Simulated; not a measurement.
## Two states of VPbO3

```xyz
10
Lattice="3.8524 0.0000 4.7347 0.0000 3.8524 0.0000 3.8524 0.0000 -4.7347" Properties=species:S:1:pos:R:3 pbc="T T T"
V     0.0000    0.0000    0.0000
V     3.8524    0.0000    0.0000
Pb    1.9262    1.9262   -2.0321
Pb    5.7786    1.9262   -2.0321
O     1.9262    0.0000   -0.5653
O     5.7786    0.0000   -0.5653
O     3.8524    1.9262   -0.5653
O     3.8524    1.9262    4.1693
O     3.8524    0.0000   -3.0396
O     3.8524    0.0000    1.6950
```

The numbers come from plane-wave PAW DFT: PBE, with U_eff = 4.6 eV on V d (all-electron-ortho-atomic projectors), 420 eV, 3×5×3 Γ-centred k points, cold occupations (width 0.0144 eV). Nothing was relaxed.

State A: V1 up, V2 down (collinear spin). State B: V1 up, V2 up (collinear spin).

Task: Which state is lower, and how do they differ?

Result: State A is lower by 1.3 meV an atom at zero smearing.

```
state  free energy (meV/atom)  largest moment in a small sphere (μB)  net moment (μB/cell)  gap on mesh (eV)  pressure (GPa)  largest force (eV/Å)
    A                     0.0                                   0.78                  0.00              2.12            -0.7                  1.13
    B                     1.3                                   0.78                  2.00              1.87            -0.6                  1.15
```

Origin: a database entry at a rescaled volume. Caveats: no spin-orbit coupling, which can shift this gap by tenths of an eV; the mesh misses a band edge that the path finds; an odd or shifted mesh can miss the band edges, so this level's true gap may be smaller.

Time and hardware: of two timed runs behind this (inputs of 10 atoms), the shorter took 28 s of wall time and the longer 1.9 min, on 2 threads (processor not recorded). The program was a development build.
